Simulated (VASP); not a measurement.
Crystal: CdI2.

```
CELL_PARAMETERS angstrom
4.24400 0.00000 0.00000
-2.12200 3.67541 0.00000
0.00000 0.00000 6.85900
ATOMIC_POSITIONS crystal
I 0.66667 0.33333 0.75080
I 0.33333 0.66667 0.24920
Cd 0.00000 0.00000 0.00000
```

Base run:

* Program: VASP 6.6.1
* Functional: LDA
* Potentials or basis: VASP PAW LDA potentials, release 64 (I, Cd)
* Cutoff: 520 eV
* k mesh: 8 × 8 × 4
* Occupations: gaussian, width 0.02 eV
* Spin: no spin polarisation

Its results: band gap on the k mesh 2.21 eV, indirect (least direct gap 2.37 eV).

Task: The run is repeated on the same cell with these changes: functional from LDA to PBEsol; potentials or basis from VASP PAW LDA potentials, release 64 (I, Cd) to VASP PAW PBE potentials, release 64 (I, Cd). What comes out?

Result: Band gap on the k mesh 2.30 eV, indirect (least direct gap 2.50 eV).

Caveats: spin-orbit coupling is left out, which moves the levels of the heavy elements.

Wall times with 3 atoms in the input: PBEsol band structure, 2.7 min; LDA band structure, 2.9 min. They ran on one MPI rank of Intel Xeon Platinum 8488C (Sapphire Rapids). The times give a sense of scale, and aren't a controlled comparison. The hosts were shared, so the times are rough.
